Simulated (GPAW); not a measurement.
# HgS (F-43m) in GPAW: a series of runs

One crystal, HgS, is run at these levels: PBE; tasks: single point.

Program: GPAW 26.7.0. These are calculated values, not measurements. Logs are shortened: lines on timing, memory, paths and dates and some standing lists are left out, and cuts for length are marked. The log counts tension as positive stress, the text compression.

## Step 1: Starting point

Symmetry: F-43m, No. 216, cubic system. The conventional cell has a = 5.852 Å, b = 5.852 Å, c = 5.852 Å, α = 90.00°, β = 90.00°, γ = 90.00°. Around Hg (site symmetry -43m) lie 4 S at 2.53 Å. S (site symmetry -43m) is surrounded by 4 Hg at 2.53 Å.

Measurements of this composition are mostly on another form, of space group No. 152.

## Step 2: Single point, PBE

run.py

```python
from ase.dft.bandgap import bandgap
from ase.io import read, write
from ase.units import GPa
from gpaw import GPAW, PW

atoms = read('HgS.xyz')

calc = GPAW(mode=PW(600),
            xc='PBE',
            kpts={'size': (8, 8, 8), 'gamma': True},
            occupations={'name': 'methfessel-paxton', 'order': 0, 'width': 0.025},
            nbands=18,
            convergence={'density': 1e-05, 'energy': 1e-05},
            maxiter=150,
            txt='gpaw.txt')
atoms.calc = calc
energy = atoms.get_potential_energy()
forces = atoms.get_forces()
stress = atoms.get_stress()
calc.write('gs.gpw')
write('result.traj', atoms)
print(f'Energy: {energy:.6f} eV')
print('Forces (eV/A):')
print(forces.round(4))
print('Stress (GPa):', (stress / GPa).round(3))
print('Fermi level:', round(calc.get_fermi_level(), 4), 'eV')
print(f'Gap: {bandgap(calc)[0]:.4f} eV, direct: {bandgap(calc, direct=True)[0]:.4f} eV')
```

HgS.xyz

```xyz
2
Lattice="0.0000000000 2.9258500000 2.9258500000 2.9258500000 0.0000000000 2.9258500000 2.9258500000 2.9258500000 0.0000000000" Properties=species:S:1:pos:R:3 pbc="T T T"
Hg     0.0000000000      0.0000000000      0.0000000000
S      4.3887750000      4.3887750000      4.3887750000
```

Potentials or basis: GPAW PAW data sets (gpaw-data 1.2.1), pw.

On the command line:

```sh
$ OMP_NUM_THREADS=1 python run.py
```

gpaw.txt:

```text
__  _  _
 | _ |_)|_||  |
 |__||  | ||/\| - 26.7.0

Input parameters:
  mode=PW(ecut=600.0),
  convergence={'density': 1e-05, 'energy': 1e-05},
  kpts=MonkhorstPack(size=(8, 8, 8), gamma=True),
  maxiter=150,
  nbands=18,
  occupations=Occupations(name='methfessel-paxton', order=0, width=0.025),
  xc=XC(name='PBE')

Diagonalizing LCAO Hamiltonian
Converting LCAO to pw mode

                     S

       Hg

Atoms  # Å, Bohr magnetons
|   | symbol |        x |        y |        z |    initial magnetic moments |
|---|--------|----------|----------|----------|-----------------------------|
| 0 |     Hg | 0.000000 | 0.000000 | 0.000000 | ( 0.0000,  0.0000,  0.0000) |
| 1 |      S | 4.388775 | 4.388775 | 4.388775 | ( 0.0000,  0.0000,  0.0000) |

Unit cell  # Å
| periodic |        x |        y |        z |  lengths |    angles |
|----------|----------|----------|----------|----------|-----------|
|      yes | 0.000000 | 2.925850 | 2.925850 | 4.137777 | 60.000000 |
|      yes | 2.925850 | 0.000000 | 2.925850 | 4.137777 | 60.000000 |
|      yes | 2.925850 | 2.925850 | 0.000000 | 4.137777 | 60.000000 |

Number of symmetries: 24
Symmetry operations  # r_c * U_cc + t_c -> r_c
|    | kind |            matrix            |
|----|------|------------------------------|
|  0 |  E   |  1, 0, 0,  0, 1, 0,  0, 0, 1 |
|  1 |  σ   |  1, 0, 0,  0, 0, 1,  0, 1, 0 |
|  2 |  σ   |  1, 0,-1,  0, 1,-1,  0, 0,-1 |
|  3 |  C3  |  1, 0,-1,  0, 0,-1,  0, 1,-1 |
|  4 |  C3  |  1,-1, 0,  0,-1, 1,  0,-1, 0 |
|  5 |  σ   |  1,-1, 0,  0,-1, 0,  0,-1, 1 |
|  6 |  σ   |  0, 1, 0,  1, 0, 0,  0, 0, 1 |
|  7 |  C3  |  0, 1, 0,  0, 0, 1,  1, 0, 0 |
|  8 |  C2  |  0, 1,-1,  1, 0,-1,  0, 0,-1 |
|  9 |  S4  |  0, 1,-1,  0, 0,-1,  1, 0,-1 |
| 10 |  C3  |  0, 0, 1,  1, 0, 0,  0, 1, 0 |
| 11 |  σ   |  0, 0, 1,  0, 1, 0,  1, 0, 0 |
| 12 |  S4  |  0, 0,-1,  1, 0,-1,  0, 1,-1 |
| 13 |  C3  |  0, 0,-1,  0, 1,-1,  1, 0,-1 |
| 14 |  S4  |  0,-1, 1,  1,-1, 0,  0,-1, 0 |
| 15 |  C2  |  0,-1, 1,  0,-1, 0,  1,-1, 0 |
| 16 |  C3  |  0,-1, 0,  1,-1, 0,  0,-1, 1 |
| 17 |  S4  |  0,-1, 0,  0,-1, 1,  1,-1, 0 |
| 18 |  S4  | -1, 1, 0, -1, 0, 1, -1, 0, 0 |
| 19 |  C3  | -1, 1, 0, -1, 0, 0, -1, 0, 1 |
| 20 |  C3  | -1, 0, 1, -1, 1, 0, -1, 0, 0 |
| 21 |  S4  | -1, 0, 1, -1, 0, 0, -1, 1, 0 |
| 22 |  σ   | -1, 0, 0, -1, 1, 0, -1, 0, 1 |
| 23 |  C2  | -1, 0, 0, -1, 0, 1, -1, 1, 0 |

BZ-sampling:
  Number of BZ points: 512
  Number of IBZ points: 29

  Monkhorst-Pack size: [8, 8, 8]
  Monkhorst-Pack shift: [0.0625, 0.0625, 0.0625]

K-points  # in reciprocal-cell coordinates
|     |                                coordinates |     weight |
|-----|--------------------------------------------|------------|
|   0 | (  0.00000000,   0.00000000,   0.00000000) | 0.00195312 |
|   1 | (  0.12500000,   0.12500000,   0.00000000) | 0.01171875 |
|   2 | (  0.12500000,   0.12500000,   0.12500000) | 0.01562500 |
|   3 | (  0.25000000,   0.12500000,   0.12500000) | 0.02343750 |
|   4 | (  0.25000000,   0.25000000,   0.00000000) | 0.01171875 |
|   5 | (  0.25000000,   0.25000000,   0.12500000) | 0.04687500 |
|   6 | (  0.25000000,   0.25000000,   0.25000000) | 0.01562500 |
|   7 | (  0.37500000,   0.25000000,  -0.37500000) | 0.04687500 |
|   8 | (  0.37500000,   0.25000000,   0.12500000) | 0.04687500 |
|   9 | (  0.37500000,   0.25000000,   0.25000000) | 0.04687500 |
| ... |                                            |            |
|  28 | (  0.50000000,   0.50000000,   0.50000000) | 0.00781250 |

Plane wave coefficients: 1700
Cutoff: 600.0 eV

Spin-components: 1 (collinear spins)
Bands:           18
Projectors:      11
Spin-degeneracy: 2
Datatype:        complex128

Parallelization:
  kpt:    1
  domain: 1
  band:   1

Density:
  Valence electrons: 24.0
  Components: 1
  Grid points: [24 24 24]
  Charge: 0.0  # |e|

Potential:
  Grid points: [24 24 24]

species:
  Hg:
    name:    Mercury
    Z:       80.0
    valence: 18
    core:    62
    charge:  0.0  # [|e|]
    compensation charges:
      type: gauss
      rc: 0.41  # [Å]
      lmax: 2
    cutoffs:
      filter: 2.17  # [Å]
      core: 2.06  # [Å]
    projectors
    | kind |    occ | energy [eV] | rcut [Å] |
    |------|--------|-------------|----------|
    |   6s |  2.000 |      -6.783 |    1.307 |
    |   5p |  6.000 |     -66.572 |    1.291 |
    |   6p |  0.000 |      -1.056 |    1.291 |
    |   5d | 10.000 |      -9.891 |    1.302 |
    |    s |        |      20.429 |    1.307 |
    |    d |        |      17.320 |    1.302 |

    Using partial waves for Hg as LCAO basis

  S:
    name:    Sulfur
    Z:       16.0
    valence: 6
    core:    10
    charge:  0.0  # [|e|]
    compensation charges:
      type: gauss
      rc: 0.24  # [Å]
      lmax: 2
    cutoffs:
      filter: 1.77  # [Å]
      core: 1.66  # [Å]
    projectors
    | kind |    occ | energy [eV] | rcut [Å] |
    |------|--------|-------------|----------|
    |   3s |  2.000 |     -17.254 |    0.974 |
    |   3p |  4.000 |      -7.008 |    0.979 |
    |    s |        |       9.957 |    0.974 |
    |    p |        |      20.203 |    0.979 |
    |    d |        |       0.000 |    0.900 |

    Using partial waves for S as LCAO basis

Reference energy: -544013.398625  # eV

eigensolver:
  PPCG
  Converge bands: occupied
  niter=2

density mixing:
  MSR1-Mixer
  Pratt-step length: 0.05
  Maximum mixing coefficient: 0.75
  Old densities: 10
  SVD Regularization: 0.005
  Good broyden scale: 1.0
  Trust region scale: 1.0
  Backstep threshold: 4.0
  History deletion threshold: 6.0
  Fourier metric: weight=20.0, sigma=0.015

occupation numbers:
  Methfessel-Paxton:
    width: 0.0250  # eV
    order: 0

poisson solver:
  ecut: 4800.0  # eV

xc functional:
  name: PBE with 2 nearest neighbor stencil

convergence criteria:
[... 6 lines left out ...]
|iter     | |      energy | eigst |  dens |
|---------|-|-------------|-------|-------|
|iter:   1| |   -5.630492 | -0.07 |       |
|iter:   2| |   -5.545356 | -1.92 | -1.29 |
|iter:   3| |   -5.292072 | -1.58 | -1.34 |
|iter:   4| |   -5.305656 | -2.54 | -1.87 |
|iter:   5| |   -5.312091 | -3.11 | -2.24 |
|iter:   6| |   -5.312748 | -4.30 | -3.02 |
|iter:   7| |   -5.312843 | -4.91 | -3.57 |
|iter:   8| |   -5.312844c| -6.57 | -4.24 |
|iter:   9| |   -5.312844c| -7.43c| -4.90 |
|iter:  10| |   -5.312844c| -7.99c| -5.76c|

Converged in 10 steps
Energy contributions relative to reference atoms: (reference = -544013.398625)

Energy contributions:
  Kinetic:          33.623212
  Coulomb:         -28.031368
  Zero:             -2.111727
  External:          0.000000
  Xc:               -8.792923
  Entropy:          -0.000075
  Spinorbit:         0.000000
  ----------------------------
  Free energy:      -5.312882
  Extrapolated:     -5.312844

dipole moment: (-17.277472, -17.277472, -17.277472)  # |e|*Ang

Fermi level: 4.416
Eigenvalues  # (at kpt = [0.000, 0.000, 0.000])
| band index |      eig [eV] | occ [0-2] |
|------------|---------------|-----------|
|          0 |       -58.388 |     2.000 |
|        ... |               |           |
|          5 |        -2.788 |     2.000 |
|          6 |        -2.788 |     2.000 |
|          7 |        -1.907 |     2.000 |
|          8 |        -1.907 |     2.000 |
|          9 |         4.061 |     2.000 |
|         10 |         4.408 |     1.333 |
|         11 |         4.408 |     1.333 |
|         12 |         4.408 |     1.333 |
|         13 |        10.423 |     0.000 |
|         14 |        10.423 |     0.000 |
|         15 |        10.423 |     0.000 |
|         16 |        14.507 |     0.000 |
|         17 |        15.852 |     0.000 |

No gap
No difference between direct/indirect transitions

Forces  # eV/Ang
|        x |       y |       z |
|----------|---------|---------|
|  0.00000 | 0.00000 | 0.00000 |  # Hg   0
| -0.00000 | 0.00000 | 0.00000 |  # S    1

Stress tensor  # eV/Ang^3
|         x |         y |         z |
|-----------|-----------|-----------|
| -0.029909 | -0.000000 |  0.000000 |
| -0.000000 | -0.029909 |  0.000000 |
|  0.000000 |  0.000000 | -0.029909 |

# Writing to gs.gpw (mode='')
```

stdout:

```text
Energy: -5.312844 eV
Forces (eV/A):
[[ 0.  0.  0.]
 [-0.  0.  0.]]
Stress (GPa): [-4.792 -4.792 -4.792  0.     0.    -0.   ]
Fermi level: 4.4161 eV
Gap: 0.0000 eV, direct: 0.0000 eV
```

Run time: 19 s. Hardware: 1 thread of Arm Neoverse V1, shared host; peak memory 0.16 GiB.

What came out:

```yaml
Free_energy: -5.3129 eV
Pressure: 4.8 GPa
Band_gap_on_the_k_mesh: none (metal or under the smearing width)
```

Spin-orbit coupling is left out, which matters for the levels of Hg.

## Step 3: Single point, PBE

run.py, as its differences from that of step 2:

```diff
@@ -2,6 +2,7 @@
 from ase.io import read, write
-from ase.units import GPa
+from ase.units import Bohr, GPa
 from gpaw import GPAW, PW
+from gpaw.elf import elf_from_dft_calculation
 
-atoms = read('HgS.xyz')
+atoms = read('POSCAR')
 
@@ -10,3 +11,3 @@
             kpts={'size': (8, 8, 8), 'gamma': True},
-            occupations={'name': 'methfessel-paxton', 'order': 0, 'width': 0.025},
+            occupations={'name': 'methfessel-paxton', 'order': 0, 'width': 0.026000000000000002},
             nbands=18,
@@ -27 +28,6 @@
 print(f'Gap: {bandgap(calc)[0]:.4f} eV, direct: {bandgap(calc, direct=True)[0]:.4f} eV')
+
+# fields on the real-space grid
+write('density.cube', atoms, data=calc.get_pseudo_density() * Bohr**3)
+write('potential.cube', atoms, data=calc.get_electrostatic_potential())
+write('elf.cube', atoms, data=elf_from_dft_calculation(calc).data)
```

POSCAR

```
HgS
1.0
    0.0000000000      2.9258500000      2.9258500000
    2.9258500000      0.0000000000      2.9258500000
    2.9258500000      2.9258500000      0.0000000000
Hg S
1 1
Direct
    0.0000000000      0.0000000000      0.0000000000
    0.7500000000      0.7500000000      0.7500000000
```

Potentials or basis: GPAW PAW data sets (gpaw-data 1.2.1), pw.

On the command line:

```sh
$ OMP_NUM_THREADS=1 python run.py
```

gpaw.txt:

```text
__  _  _
 | _ |_)|_||  |
 |__||  | ||/\| - 26.7.0

Input parameters:
  mode=PW(ecut=600.0),
  convergence={'density': 1e-05, 'energy': 1e-05},
  kpts=MonkhorstPack(size=(8, 8, 8), gamma=True),
  maxiter=150,
  nbands=18,
  occupations=Occupations(name='methfessel-paxton', order=0, width=0.026000000000000002),
  xc=XC(name='PBE')

Diagonalizing LCAO Hamiltonian
Converting LCAO to pw mode

                     S

       Hg

Atoms  # Å, Bohr magnetons
|   | symbol |        x |        y |        z |    initial magnetic moments |
|---|--------|----------|----------|----------|-----------------------------|
| 0 |     Hg | 0.000000 | 0.000000 | 0.000000 | ( 0.0000,  0.0000,  0.0000) |
| 1 |      S | 4.388775 | 4.388775 | 4.388775 | ( 0.0000,  0.0000,  0.0000) |

Unit cell  # Å
| periodic |        x |        y |        z |  lengths |    angles |
|----------|----------|----------|----------|----------|-----------|
|      yes | 0.000000 | 2.925850 | 2.925850 | 4.137777 | 60.000000 |
|      yes | 2.925850 | 0.000000 | 2.925850 | 4.137777 | 60.000000 |
[... 182 lines left out ...]
  Coulomb:         -28.031368
  Zero:             -2.111727
  External:          0.000000
  Xc:               -8.792923
  Entropy:          -0.000078
  Spinorbit:         0.000000
  ----------------------------
  Free energy:      -5.312885
  Extrapolated:     -5.312846

dipole moment: (-17.277472, -17.277472, -17.277472)  # |e|*Ang

Fermi level: 4.416
Eigenvalues  # (at kpt = [0.000, 0.000, 0.000])
| band index |      eig [eV] | occ [0-2] |
|------------|---------------|-----------|
|          0 |       -58.388 |     2.000 |
|        ... |               |           |
|          5 |        -2.788 |     2.000 |
|          6 |        -2.788 |     2.000 |
|          7 |        -1.907 |     2.000 |
|          8 |        -1.907 |     2.000 |
|          9 |         4.061 |     2.000 |
|         10 |         4.408 |     1.333 |
|         11 |         4.408 |     1.333 |
|         12 |         4.408 |     1.333 |
|         13 |        10.423 |     0.000 |
|         14 |        10.423 |     0.000 |
|         15 |        10.423 |     0.000 |
|         16 |        14.507 |     0.000 |
|         17 |        15.852 |     0.000 |

No gap
No difference between direct/indirect transitions

Forces  # eV/Ang
|        x |        y |       z |
|----------|----------|---------|
|  0.00000 |  0.00000 | 0.00000 |  # Hg   0
| -0.00000 | -0.00000 | 0.00000 |  # S    1

Stress tensor  # eV/Ang^3
|         x |         y |         z |
|-----------|-----------|-----------|
| -0.029909 |  0.000000 |  0.000000 |
|  0.000000 | -0.029909 |  0.000000 |
|  0.000000 |  0.000000 | -0.029909 |

# Writing to gs.gpw (mode='')
```

Wall time 19 s (1 thread of Arm Neoverse V1, shared host); peak memory 0.16 GiB.

Results:

```yaml
Free_energy: -5.3129 eV
Pressure: 4.8 GPa
Band_gap_on_the_k_mesh: none (metal or under the smearing width)
```

Levels at points of the mesh, in eV from the Fermi level:
| k point | band 9 | band 10 | band 11 | band 12 | band 13 | band 14 |
| --- | --- | --- | --- | --- | --- | --- |
| (0.00, 0.00, 0.00) | -6.32 | -0.36 | -0.01 | -0.01 | -0.01 | 6.01 |
| (0.50, 0.50, 0.00) | -5.88 | -4.84 | -2.35 | -2.35 | 3.32 | 3.42 |
| (0.50, 0.50, 0.50) | -5.90 | -5.48 | -0.99 | -0.99 | 1.69 | 6.74 |

Spin-orbit coupling is left out, which matters for the levels of Hg.

## Step 4: Single point, PBE

run.py

```python
from ase.dft.bandgap import bandgap
from ase.io import read, write
from ase.units import GPa
from gpaw import GPAW, PW

atoms = read('POSCAR')

calc = GPAW(mode=PW(600),
            xc='PBE',
            kpts={'size': (8, 8, 8), 'gamma': True},
            occupations={'name': 'methfessel-paxton', 'order': 0, 'width': 0.027000000000000003},
            nbands=18,
            convergence={'density': 1e-05, 'energy': 1e-05},
            maxiter=150,
            txt='gpaw.txt')
atoms.calc = calc
energy = atoms.get_potential_energy()
forces = atoms.get_forces()
stress = atoms.get_stress()
calc.write('gs.gpw')
write('result.traj', atoms)
print(f'Energy: {energy:.6f} eV')
print('Forces (eV/A):')
print(forces.round(4))
print('Stress (GPa):', (stress / GPa).round(3))
print('Fermi level:', round(calc.get_fermi_level(), 4), 'eV')
print(f'Gap: {bandgap(calc)[0]:.4f} eV, direct: {bandgap(calc, direct=True)[0]:.4f} eV')
```

POSCAR is that of step 3.

On the command line:

```sh
$ OMP_NUM_THREADS=1 python run.py
```

It took 19 s on 1 thread of Arm Neoverse V1, shared host; peak memory 0.16 GiB.

It converged, with:

* Free energy: -5.3129 eV
* Pressure: 4.8 GPa
* Band gap on the k mesh: none (metal or under the smearing width)

Levels at points of the mesh, in eV from the Fermi level:
```tsv
k point	band 8	band 9	band 10	band 11	band 12	band 13	band 14
(0.00, 0.00, 0.00)	-6.32	-6.32	-0.36	-0.01	-0.01	-0.01	6.01
(0.50, 0.50, 0.00)	-6.17	-5.88	-4.84	-2.35	-2.35	3.32	3.42
(0.50, 0.50, 0.50)	-6.25	-5.90	-5.48	-0.99	-0.99	1.69	6.74
```

The run has no spin-orbit coupling, so splittings on Hg are missing.

## Step 5: Single point, PBE

run.py, as its differences from that of step 4:

```diff
@@ -5,3 +5,3 @@
 
-atoms = read('POSCAR')
+atoms = read('HgS.xyz')
 
@@ -10,3 +10,3 @@
             kpts={'size': (8, 8, 8), 'gamma': True},
-            occupations={'name': 'methfessel-paxton', 'order': 0, 'width': 0.027000000000000003},
+            occupations={'name': 'methfessel-paxton', 'order': 0, 'width': 0.028000000000000004},
             nbands=18,
```

HgS.xyz is that of step 2.

Potentials or basis: GPAW PAW data sets (gpaw-data 1.2.1), pw.

On the command line:

```sh
$ OMP_NUM_THREADS=1 python run.py
```

gpaw.txt:

```text
__  _  _
 | _ |_)|_||  |
 |__||  | ||/\| - 26.7.0

Input parameters:
  mode=PW(ecut=600.0),
  convergence={'density': 1e-05, 'energy': 1e-05},
  kpts=MonkhorstPack(size=(8, 8, 8), gamma=True),
  maxiter=150,
  nbands=18,
  occupations=Occupations(name='methfessel-paxton', order=0, width=0.028000000000000004),
  xc=XC(name='PBE')

Diagonalizing LCAO Hamiltonian
Converting LCAO to pw mode

                     S

       Hg

Atoms  # Å, Bohr magnetons
|   | symbol |        x |        y |        z |    initial magnetic moments |
|---|--------|----------|----------|----------|-----------------------------|
| 0 |     Hg | 0.000000 | 0.000000 | 0.000000 | ( 0.0000,  0.0000,  0.0000) |
| 1 |      S | 4.388775 | 4.388775 | 4.388775 | ( 0.0000,  0.0000,  0.0000) |

Unit cell  # Å
| periodic |        x |        y |        z |  lengths |    angles |
|----------|----------|----------|----------|----------|-----------|
|      yes | 0.000000 | 2.925850 | 2.925850 | 4.137777 | 60.000000 |
[... 183 lines left out ...]
  Coulomb:         -28.031368
  Zero:             -2.111727
  External:          0.000000
  Xc:               -8.792923
  Entropy:          -0.000084
  Spinorbit:         0.000000
  ----------------------------
  Free energy:      -5.312891
  Extrapolated:     -5.312849

dipole moment: (-17.277472, -17.277472, -17.277472)  # |e|*Ang

Fermi level: 4.417
Eigenvalues  # (at kpt = [0.000, 0.000, 0.000])
| band index |      eig [eV] | occ [0-2] |
|------------|---------------|-----------|
|          0 |       -58.388 |     2.000 |
|        ... |               |           |
|          5 |        -2.788 |     2.000 |
|          6 |        -2.788 |     2.000 |
|          7 |        -1.907 |     2.000 |
|          8 |        -1.907 |     2.000 |
|          9 |         4.061 |     2.000 |
|         10 |         4.408 |     1.333 |
|         11 |         4.408 |     1.333 |
|         12 |         4.408 |     1.333 |
|         13 |        10.423 |     0.000 |
|         14 |        10.423 |     0.000 |
|         15 |        10.423 |     0.000 |
|         16 |        14.507 |     0.000 |
|         17 |        15.852 |     0.000 |

No gap
No difference between direct/indirect transitions

Forces  # eV/Ang
|        x |       y |       z |
|----------|---------|---------|
|  0.00000 | 0.00000 | 0.00000 |  # Hg   0
| -0.00000 | 0.00000 | 0.00000 |  # S    1

Stress tensor  # eV/Ang^3
|         x |         y |         z |
|-----------|-----------|-----------|
| -0.029909 |  0.000000 |  0.000000 |
|  0.000000 | -0.029909 |  0.000000 |
|  0.000000 |  0.000000 | -0.029909 |

# Writing to gs.gpw (mode='')
```

Run time: 19 s. Hardware: 1 thread of Arm Neoverse V1, shared host; peak memory 0.16 GiB.

What came out:

- Free energy: -5.3129 eV
- Pressure: 4.8 GPa
- Band gap on the k mesh: none (metal or under the smearing width)

The run has no spin-orbit coupling, so splittings on Hg are missing.

## Step 6: The runs side by side

```tsv
smearing	gap on the mesh (eV)	pressure (GPa)
gaussian 0.025 eV	none	4.8
gaussian 0.026 eV	none	4.8
gaussian 0.027 eV	none	4.8
gaussian 0.028 eV	none	4.8
```

Alike in all rows: task single point; level PBE; potentials or basis GPAW PAW data sets (gpaw-data 1.2.1), pw; no spin polarisation; cell as given; k mesh 8 × 8 × 8; cutoff (eV) 600.

Every run on the cell as given and a fine mesh finds a metal.

Absolute energies hang on the potentials; compare differences alone.
